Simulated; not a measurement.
Debugging a calculation of Cu3Sn

Someone meant to compute Cu3Sn with PBE, plane waves and PAW and wrote this input.

```yaml
crystal:
  lattice:
    - [4.32, 0.0, 0.0]
    - [0.0, 5.49, 0.0]
    - [0.0, 0.0, 4.74]
  atoms:
    - { symbol: Cu, position: [0.5, 0.0, 0.333] }
    - { symbol: Cu, position: [0.0, 0.5, 0.667] }
    - { symbol: Cu, position: [0.0, 0.25, 0.167] }
    - { symbol: Cu, position: [0.0, 0.75, 0.167] }
    - { symbol: Cu, position: [0.5, 0.75, 0.833] }
    - { symbol: Cu, position: [0.5, 0.25, 0.833] }
    - { symbol: Sn, position: [0.0, 0.0, 0.667] }
    - { symbol: Sn, position: [0.5, 0.5, 0.333] }
basis:
  ecutwfc: 420
kpoints:
  mp_grid: { grid: [8, 8, 8] }
hamiltonian:
  xc: pbe
scf:
  occupations: { method: gaussian, width: 0.1 }
output:
  forces: true
  stress: true
  eigenvalues: true
magnetization:
  spin_orbit: true
```

Command:

```bash
dft run input.yaml --threads 2 --pin off --max-ram 5120MiB --backend cpu --events-out ev --progress --plain --runs-dir out
```

Output, shortened:

```text
Error: inconsistent input (magnetization.spin_orbit, magnetization.noncollinear): true requires noncollinear: true — spin–orbit coupling acts on 2-spinor wavefunctions; set both flags
```

Problem. Why did this happen?

Solution. The fault is spin-orbit coupling without non-collinear spin. The coupling acts on two-component spinors. The cure is the spin-orbit key removed, as no coupling was intended (to keep it, non-collinear spin must be switched on).

Mended input, as a difference:

```diff
-magnetization:
-  spin_orbit: true
```

With the mended input the run converges and gives a pressure of 4.55 GPa, a largest force of 0.536 eV/Å, no gap.

The mended run took 90 s on 2 threads of Intel(R) Xeon(R) Processor @ 2.50GHz (Skylake/Cascade Lake), on a shared host, peak memory 1.1 GiB.